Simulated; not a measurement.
# Cu4SnP10: the band gap up the ladder of functionals

One table from this session's results is given with a row withheld; the runs are named, their logs left out.

Program: an electronic-structure code. PAW datasets, plane waves. The values are computed, spin-unpolarised, and not measurements.

### Starting point

The cell was relaxed beforehand with r2SCAN.

The symmetry is R3m (No. 160, trigonal); conventional cell a = 7.276 Å, c = 17.762 Å, 18.10 Å³ an atom. Cu has 4 P at 2.26 Å; Cu has 3 P at 2.23–2.24 Å and 1 Sn at 2.93 Å; Sn has 3 P at 2.74 Å and 3 Cu at 2.93 Å; P has 2 P at 2.18 Å and 2 Cu at 2.23 Å; P has 3 P at 2.18 Å and 1 Cu at 2.26 Å.

Coordinates:

```cif
data_structure
_symmetry_space_group_name_H-M 'R3m:H'
_symmetry_Int_Tables_number 160
_cell_length_a 7.2764
_cell_length_b 7.2764
_cell_length_c 17.7623
_cell_angle_alpha 90.000
_cell_angle_beta 90.000
_cell_angle_gamma 120.000
_cell_volume 814.46
loop_
_atom_site_label
_atom_site_type_symbol
_atom_site_symmetry_multiplicity
_atom_site_Wyckoff_symbol
_atom_site_fract_x
_atom_site_fract_y
_atom_site_fract_z
_atom_site_occupancy
Cu1 Cu 3 a 0.33333 0.66667 0.66680 1
Cu2 Cu 9 b 0.67373 0.83686 0.20683 1
Sn1 Sn 3 a 0.33333 0.66667 0.09473 1
P1 P 9 b 0.49643 0.99285 0.49883 1
P2 P 3 a 0.33333 0.66667 0.53978 1
P3 P 9 b 0.49797 0.99595 0.37603 1
P4 P 9 b 0.65736 0.82868 0.33278 1
```

Set-up of the first run:

input.yaml

```yaml
crystal:
  lattice:
    - [3.6382213052, 2.1005280499, 5.9207826883]
    - [-3.6382213052, 2.1005280499, 5.9207826883]
    - [0.0, -4.2010560998, 5.9207826883]
  atoms:
    - { symbol: Cu, position: [0.0001303809, 0.0001303809, 0.0001303809] }
    - { symbol: Cu, position: [0.8805527643, 0.3699614375, 0.3699614375] }
    - { symbol: Cu, position: [0.3699614375, 0.3699614375, 0.8805527643] }
    - { symbol: Cu, position: [0.3699614375, 0.8805527643, 0.3699614375] }
    - { symbol: Sn, position: [0.4280653134, 0.4280653134, 0.4280653134] }
    - { symbol: P, position: [0.9952585565, 0.9952585565, 0.50598113] }
    - { symbol: P, position: [0.9952585565, 0.50598113, 0.9952585565] }
    - { symbol: P, position: [0.8731126327, 0.8731126327, 0.8731126327] }
    - { symbol: P, position: [0.8739997171, 0.8739997171, 0.3800816888] }
    - { symbol: P, position: [0.9901399085, 0.5041050745, 0.5041050745] }
    - { symbol: P, position: [0.50598113, 0.9952585565, 0.9952585565] }
    - { symbol: P, position: [0.8739997171, 0.3800816888, 0.8739997171] }
    - { symbol: P, position: [0.3800816888, 0.8739997171, 0.8739997171] }
    - { symbol: P, position: [0.5041050745, 0.9901399085, 0.5041050745] }
    - { symbol: P, position: [0.5041050745, 0.5041050745, 0.9901399085] }
kpoints:
  mp_grid: { grid: [4, 4, 4] }
  band_path:
    path:
      - [[0.0, 0.0, 0.0], [0.5, 0.5, 0.5], [0.7494245413039, 0.2505754586961, 0.5]]
      - [[0.5, -0.2505754586961, 0.2505754586961], [0.5, -3.891655939331e-17, -3.577062932604e-18], [0.0, 0.0, 0.0], [0.375287729348, -0.375287729348, 1.096111693551e-17]]
      - [[0.624712270652, -7.783311878662e-17, 0.375287729348], [0.5, -1.48512111708e-16, 0.5], [0.0, 0.0, 0.0]]
    npoints: 10
hamiltonian:
  xc: pbe
scf:
  occupations: { method: fermi_dirac, width: 0.02 }
  n_extra_bands: 7
output:
  forces: true
  stress: true
  eigenvalues: true
```

Among the steps run: PBE bands along the symmetry lines; r2SCAN; HSE06; PBE+SOC at the same geometry; Single point with PBE0.

One of the session's tables, all rows but one given; the rest of the session is left out.

| level | gap (eV) |
| --- | --- |
| PBE | 0.37 |
| r2SCAN | 0.59 |
| HSE06 | ? |
| PBE+SOC | 0.37 |
| PBE0 | 1.68 |

Q: Estimate the row for HSE06 from the others.

**Answer.** gap (eV): 1.04. In the column «gap (eV)» it lies between r2SCAN (0.59) and PBE0 (1.68).

PBE+SOC gives the least gap, 0.37 eV, and PBE0 the largest, 1.68 eV. Against HSE06, PBE is short by 0.67 eV, at 35 % of it, and r2SCAN 57 %. PBE0 lies 0.63 eV above HSE06, which differs from it by screening the long-range exchange.

Limits of these values: Warnings in the runs' records: stress scf threshold loose, stress exchange threshold loose.

Timing: 5 timed runs behind this (inputs of 15 atoms) took 12 s to 3.3 min of wall time each (median 17 s), on one NVIDIA H100 GPU, with 2 threads of AMD EPYC 7R13 (Zen 3). For example: PBE band structure, 12 s; r2SCAN single point, 16 s; PBE0 single point, 3 min; HSE06 single point, 3.3 min. The times give a sense of scale, and aren't a controlled comparison. The hosts were shared, and the program was a development build.
